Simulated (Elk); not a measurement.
# Nb (Im-3m) in Elk: equation of state, part 2 of 2

Elk 11.2.3 (patched build).

## Step 4: Equation of state, PBEsol, 18.06 Å³/atom (volume scaled by 0.98)

File elk.in:

```
tasks
  0

xctype
  22

rgkmax
  10.0

gmaxvr
  20.0

lmaxapw
  10

lmaxo
  8

nrmtscf
  1.5

nxlo
  2

lorbcnd
  .true.

nempty
  8

epspot
  1e-06

epsengy
  1e-05

maxscl
  120

stype
  3

swidth
  0.001837466

tforce
  .true.

sppath
  './'

avec
  -3.12330572773 3.12330572773 3.12330572773
  3.12330572773 -3.12330572773 3.12330572773
  3.12330572773 3.12330572773 -3.12330572773

atoms
  1
  'Nb.in'
  1
  0.0000000000 0.0000000000 0.0000000000   0.000 0.000 0.000

ngridk
  11 11 11
```

File Nb.in:

```
 'Nb'                                       : spsymb
 'niobium'                                  : spname
  -41.0000                                  : spzn
   169357.9704                              : spmass
  0.312348E-06    2.5500    48.5558    600    : rminsp, rmt, rmaxsp, nrmt
  15                                        : nstsp
   1   0   1   2.00000  T                   : nsp, lsp, ksp, occsp, spcore
   2   0   1   2.00000  T
   2   1   1   2.00000  T
   2   1   2   4.00000  T
   3   0   1   2.00000  T
   3   1   1   2.00000  T
   3   1   2   4.00000  T
   3   2   2   4.00000  T
   3   2   3   6.00000  T
   4   0   1   2.00000  F
   4   1   1   2.00000  F
   4   1   2   4.00000  F
   4   2   2   3.00000  F
   4   2   3   1.00000  F
   5   0   1   1.00000  F
   1                                        : apword
    0.1500   0  F                           : apwe0, apwdm, apwve
   0                                        : nlx
   6                                        : nlorb
   0   2                                    : lorbl, lorbord
    0.1500   0  F                           : lorbe0, lorbdm, lorbve
    0.1500   1  F
   1   2                                    : lorbl, lorbord
    0.1500   0  F                           : lorbe0, lorbdm, lorbve
    0.1500   1  F
   2   2                                    : lorbl, lorbord
    0.1500   0  F                           : lorbe0, lorbdm, lorbve
    0.1500   1  F
   0   2                                    : lorbl, lorbord
    0.1500   0  F                           : lorbe0, lorbdm, lorbve
   -2.1446   0  T
   1   2                                    : lorbl, lorbord
    0.1500   0  F                           : lorbe0, lorbdm, lorbve
   -1.2440   0  T
   2   2                                    : lorbl, lorbord
    0.1500   0  F                           : lorbe0, lorbdm, lorbve
   -0.1141   0  T
```

Potentials or basis: APW+lo converged.

Run with:

```sh
> OMP_NUM_THREADS=2 elk
```

INFO.OUT:

```text
┌─────────────────────────┐
│ Elk code version 11.2.3 │
└─────────────────────────┘

All units are atomic (Hartree, Bohr, etc.)

┌─────────────────────────────────────────────────┐
│ Ground-state run starting from atomic densities │
└─────────────────────────────────────────────────┘

Lattice vectors :
  -3.123305728       3.123305728       3.123305728
   3.123305728      -3.123305728       3.123305728
   3.123305728       3.123305728      -3.123305728

Reciprocal lattice vectors :
  0.4984207768E-18   1.005854991       1.005854991
   1.005854991      0.4984207768E-18   1.005854991
   1.005854991       1.005854991      0.4984207768E-18

Unit cell volume      :    121.8718726
Brillouin zone volume :    2.035336031

Muffin-tin inner radius fraction :   0.1000000000E-01

Nuclei treated as point charges

Species : 1 (Nb)
 parameters loaded from : Nb.in
 name : niobium
 nuclear charge    :   -41.00000000
 electronic charge :    41.00000000
 atomic mass :    169357.9704
 muffin-tin radius :    2.550000000
 number of radial points in muffin-tin :    897
 inner part over the whole radius :   0.9967617047E-02
 number on inner part of muffin-tin    :    644
 approximate nuclear radius :   0.8268951942E-04
 number of mesh points to nuclear radius :    330
 atomic positions (lattice), magnetic fields (Cartesian) :
  1 :   0.00000000  0.00000000  0.00000000    0.00000000  0.00000000  0.00000000

Total number of atoms per unit cell :    1
Total muffin-tin volume :    69.45590118
 ratio of muffin-tin to unit cell volume :   0.5699091981

Spin treatment :
 spin-unpolarised

Number of Bravais lattice symmetries :   48
Number of crystal symmetries         :   48
Crystal has inversion symmetry
Real symmetric eigensolver will be used

k-point grid :     11    11    11
k-point offset :    0.000000000       0.000000000       0.000000000
k-point set is reduced with full crystal symmetry group
Total number of k-points :       56

Muffin-tin radius times maximum |G+k| :    10.00000000
 using average radius
Maximum |G+k| for APW functions       :    3.921568627
Maximum (1/2)|G+k|²                   :    7.689350250
Maximum |G| for potential and density :    20.00000000
Constant for pseudocharge density :   13
 order of it for each species :   20
 order of it for pair densities of each species (exact exchange by exxq0 0: 22) :   19
Radial integration step length :    1

G-vector grid sizes :     35    35    35
Number of G-vectors :    16415

Maximum angular momentum used for
 APW functions            :   10
 outer part of muffin-tin :    8
 inner part of muffin-tin :    2

Total nuclear charge    :   -41.00000000
Total core charge       :    28.00000000
Total valence charge    :    13.00000000
Total excess charge     :    0.000000000
Total electronic charge :    41.00000000

Effective Wigner radius, rₛ :   0.8919564960

Number of empty states         :      8
Total number of valence states :     15
Total number of core states    :     28

Conduction state local-orbitals added automatically
Third-order local-orbitals added for an l without core states : F
Total number of local-orbitals :    115

Exchange-correlation functional :     22     0     0
 PBEsol, Phys. Rev. Lett. 100, 136406 (2008)
 gradient requirement :    1
 generalised gradient approximation (GGA)

Smearing type :    3
[... 16 lines left out ...]

Energies :
 Fermi                       :     0.25971320659579
 sum of occupied eigenvalues :     -2265.9854087373
 electron kinetic            :      3948.4859793984
 core electron kinetic       :      3869.5373655048
 Coulomb                     :     -7650.5188211056
 Coulomb potential           :     -6061.0323558620
 nuclear-nuclear             :     -489.66959704823
 electron-nuclear            :     -8272.2789344461
 Madelung                    :     -4620.0026431746
 xc potential                :     -153.43903227375
 exchange                    :     -114.37540190855
 correlation                 :     -2.4102506802447
 electron entropic           :    -0.30257785688398E-03
 total energy                :     -3818.8187968738

Density of states at Fermi energy :    24.01878487
 (states/Hartree/unit cell)

Estimated indirect band gap :   0.4553478056E-02
 from k-point 46 to k-point 28
Estimated direct band gap   :   0.1190254823E-01
 at k-point 3

Charges :
 core                        :    28.00000000
 valence                     :    13.00000000
 interstitial                :    1.969758354
 muffin-tins (core leakage)
  species : 1 (Nb)
   atom 1                    :    39.03024165     (  0.3586205146E-06)
 total in muffin-tins        :    39.03024165
 total calculated charge     :    41.00008685
 total charge                :    41.00000000
 error                       :   0.8685042931E-04

┌─────────────────┐
│ Loop number : 2 │
└─────────────────┘

Energies :
 Fermi                       :     0.26115012917017
 sum of occupied eigenvalues :     -2265.9810674547
 electron kinetic            :      3948.5141470921
 core electron kinetic       :      3869.5271159896
 Coulomb                     :     -7650.5736258133
 Coulomb potential           :     -6061.0087547118
 nuclear-nuclear             :     -489.66959704823
 electron-nuclear            :     -8272.4138408805
 Madelung                    :     -4620.0692484574
 xc potential                :     -153.48645983509
 exchange                    :     -114.37874155378
 correlation                 :     -2.4102589955776
 electron entropic           :    -0.30657753713472E-03
 total energy                :     -3818.8487858480

Density of states at Fermi energy :    24.47611222
 (states/Hartree/unit cell)

Estimated indirect band gap :   0.4505544769E-02
 from k-point 46 to k-point 28
Estimated direct band gap   :   0.1194337983E-01
 at k-point 3

Charges :
 core                        :    28.00000000
 valence                     :    13.00000000
 interstitial                :    1.967304323
 muffin-tins (core leakage)
  species : 1 (Nb)
   atom 1                    :    39.03269568     (  0.3560935333E-06)
 total in muffin-tins        :    39.03269568
 total calculated charge     :    41.00008692
 total charge                :    41.00000000
 error                       :   0.8692470661E-04

RMS change in Kohn-Sham potential (target) :   0.9127567158E-01 (  0.1000000000E-05)
Absolute change in total energy (target)   :   0.2998897419E-01 (  0.1000000000E-04)

[... 13 loops left out; their totals and residuals stand in TOTENERGY.OUT and RMSDVS.OUT ...]

┌──────────────────┐
│ Loop number : 16 │
└──────────────────┘

Energies :
 Fermi                       :     0.43807477897590
 sum of occupied eigenvalues :     -2261.1507975570
 electron kinetic            :      3951.5944082081
 core electron kinetic       :      3869.7065357601
 Coulomb                     :     -7653.0108703607
 Coulomb potential           :     -6059.1040838559
 nuclear-nuclear             :     -489.66959704823
 electron-nuclear            :     -8279.2848574345
 Madelung                    :     -4623.4588284327
 xc potential                :     -153.64112190927
 exchange                    :     -114.55808186248
 correlation                 :     -2.4104385452564
 electron entropic           :    -0.55358652580096E-03
 total energy                :     -3818.3855361468

Density of states at Fermi energy :    49.73359211
 (states/Hartree/unit cell)

Estimated indirect band gap :   0.2206737687E-02
 from k-point 25 to k-point 7
Estimated direct band gap   :   0.3794943250E-02
 at k-point 7

Charges :
 core                        :    28.00000000
 valence                     :    13.00000000
 interstitial                :    1.805530287
 muffin-tins (core leakage)
  species : 1 (Nb)
   atom 1                    :    39.19446971     (  0.2471767253E-06)
 total in muffin-tins        :    39.19446971
 total calculated charge     :    41.00009297
 total charge                :    41.00000000
 error                       :   0.9297156880E-04

RMS change in Kohn-Sham potential (target) :   0.5144538673E-08 (  0.1000000000E-05)
Absolute change in total energy (target)   :   0.4248334335E-05 (  0.1000000000E-04)

Convergence targets achieved

┌──────────────────┐
│ Loop number : 17 │
└──────────────────┘

Energies :
 Fermi                       :     0.43807477859949
 sum of occupied eigenvalues :     -2261.1507977274
 electron kinetic            :      3951.5944080794
 core electron kinetic       :      3869.7065355950
 Coulomb                     :     -7653.0108703612
 Coulomb potential           :     -6059.1040838385
 nuclear-nuclear             :     -489.66959704823
 electron-nuclear            :     -8279.2848574516
 Madelung                    :     -4623.4588284420
 xc potential                :     -153.64112196833
 exchange                    :     -114.55808186296
 correlation                 :     -2.4104385452710
 electron entropic           :    -0.55358652021269E-03
 total energy                :     -3818.3855362765

Density of states at Fermi energy :    49.73359149
 (states/Hartree/unit cell)

Estimated indirect band gap :   0.2206737651E-02
 from k-point 25 to k-point 7
Estimated direct band gap   :   0.3794943211E-02
 at k-point 7

Charges :
 core                        :    28.00000000
 valence                     :    13.00000000
 interstitial                :    1.805530290
 muffin-tins (core leakage)
  species : 1 (Nb)
   atom 1                    :    39.19446971     (  0.2471784377E-06)
 total in muffin-tins        :    39.19446971
 total calculated charge     :    41.00009297
 total charge                :    41.00000000
 error                       :   0.9297156566E-04

┌──────────────────────────────┐
│ Self-consistent loop stopped │
└──────────────────────────────┘

Wrote STATE.OUT

Warning : forces can be off the total's slope at a low rgkmax or by a GGA

Forces :
 species :    1 (Nb)
  atom :    1
   Hellmann-Feynman          :     0.00000000    0.00000000    0.00000000
   IBS                       :     0.00000000   -0.00000000   -0.00000000
   total force               :     0.00000000    0.00000000    0.00000000
   total magnitude           :     0.00000000
```

Results:

| Item | Value |
| --- | --- |
| Free energy | -103903.5637 eV |
| Band gap on the k mesh | none (metal or under the smearing width) |
| Density of states at the Fermi level | 1.83 states/eV per cell |

## Step 5: Equation of state, PBEsol, 18.80 Å³/atom (volume scaled by 1.02)

elk.in: that of step 4 with these lines changed.

```diff
@@ -52,5 +52,5 @@
 avec
-  -3.12330572773 3.12330572773 3.12330572773
-  3.12330572773 -3.12330572773 3.12330572773
-  3.12330572773 3.12330572773 -3.12330572773
+  -3.16523429787 3.16523429787 3.16523429787
+  3.16523429787 -3.16523429787 3.16523429787
+  3.16523429787 3.16523429787 -3.16523429787
```

Nb.in is that of step 4.

Run with:

```sh
> OMP_NUM_THREADS=2 elk
```

Results (log left out):

```yaml
Free_energy: -103903.5281 eV
Band_gap_on_the_k_mesh: none (metal or under the smearing width)
Density_of_states_at_the_Fermi_level: 1.72 states/eV per cell
```

## Step 6: Equation of state, PBEsol, 19.17 Å³/atom (volume scaled by 1.04)

elk.in: that of step 5 with these lines changed.

```diff
@@ -52,5 +52,5 @@
 avec
-  -3.16523429787 3.16523429787 3.16523429787
-  3.16523429787 -3.16523429787 3.16523429787
-  3.16523429787 3.16523429787 -3.16523429787
+  -3.18578834323 3.18578834323 3.18578834323
+  3.18578834323 -3.18578834323 3.18578834323
+  3.18578834323 3.18578834323 -3.18578834323
```

Nb.in is that of step 5.

Potentials or basis: APW+lo converged.

Run with:

```sh
> OMP_NUM_THREADS=2 elk
```

The run converged. Its results:

| Quantity | Value |
| --- | --- |
| Free energy | -103903.5002 eV |
| Band gap on the k mesh | none (metal or under the smearing width) |
| Density of states at the Fermi level | 1.70 states/eV per cell |

## Step 7: Equation of state, PBEsol, 19.53 Å³/atom (volume scaled by 1.06)

elk.in: that of step 6 with these lines changed.

```diff
@@ -52,5 +52,5 @@
 avec
-  -3.18578834323 3.18578834323 3.18578834323
-  3.18578834323 -3.18578834323 3.18578834323
-  3.18578834323 3.18578834323 -3.18578834323
+  -3.20608053587 3.20608053587 3.20608053587
+  3.20608053587 -3.20608053587 3.20608053587
+  3.20608053587 3.20608053587 -3.20608053587
```

Nb.in is that of step 6.

Run with:

```sh
> OMP_NUM_THREADS=2 elk
```

The run converged. Its results:

```yaml
Free_energy: -103903.4664 eV
Band_gap_on_the_k_mesh: none (metal or under the smearing width)
Density_of_states_at_the_Fermi_level: 1.70 states/eV per cell
```

## Step 8: Equation of state, PBEsol

This step only gathers the single runs of the series.

What came out:

* Equilibrium volume: 17.59 Å³/atom
* Bulk modulus: 181 GPa
* Pressure derivative of the bulk modulus: 3.3

Energy against volume, from the lowest point:
```csv
volume (Å³/atom),energy (meV/atom)
17.322,2.10
17.691,0.00
18.060,6.39
18.428,20.60
18.797,41.95
19.165,69.84
19.534,103.62
```

## Step 9: Comparison with measurements

Step 8. Against the measured bulk modulus of Nb, 169 GPa (quoted in “Pressure effects on the electronic structure and superconductivity of (TaNb)0.67(HfZrTi)0.33 high entropy alloy”, 2019, arxiv:1910.08312), the calculated 181 GPa is off by +7.3 %. The fit is for a static lattice scaled at fixed shape and fixed fractional positions.
